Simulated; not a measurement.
ZrGeS: hydrostatic pressure series

Computed with DFT r2SCAN, scalar-relativistic, plane waves, PAW. Run with 500 eV cutoff, 10×10×6 k-mesh, Gaussian smearing of 0.10 eV, no spin polarisation.

The relaxed crystal:

```
CELL_PARAMETERS angstrom
3.63738 0.00000 0.00000
0.00000 3.63738 0.00000
0.00000 0.00000 8.07832
ATOMIC_POSITIONS crystal
Zr 0.00000 0.50000 0.27458
Zr 0.50000 0.00000 0.72542
Ge 0.00000 0.00000 0.00000
Ge 0.50000 0.50000 0.00000
S 0.00000 0.50000 0.62141
S 0.50000 0.00000 0.37859
```

Cell and atoms are relaxed at each pressure within the symmetry of the start, at zero temperature, so transitions that lower the symmetry aren't seen. The k-mesh given is that at zero pressure and may differ at others. a, b and c are the lengths of the cell vectors above.

```csv
P (GPa),V (Å³/atom),V/V0,a (Å),b (Å),c (Å)
-3,18.27,1.026,3.667,3.667,8.152
0,17.81,1.000,3.637,3.637,8.078
3,17.42,0.978,3.611,3.611,8.016
8,16.85,0.946,3.571,3.571,7.925
15,16.19,0.909,3.525,3.525,7.816
30,15.10,0.848,3.444,3.444,7.637
60,13.65,0.766,3.332,3.332,7.376
```

(1) What bulk modulus and pressure derivative fit these points?

## Answers

(1) A third-order Birch–Murnaghan fit gives B0 = 128 GPa and B0' = 4.2.

Cost: 7 of the runs behind this (inputs of 6 atoms) took 1.8 to 3 min of wall time each (median 2.6 min), on 1 to 2 threads of Arm Neoverse V1 or virtual AMD Turin (Zen 5). Among them: r2SCAN cell relaxation, 2.9 min on 2 threads. The hosts were shared, and the program was a development build.
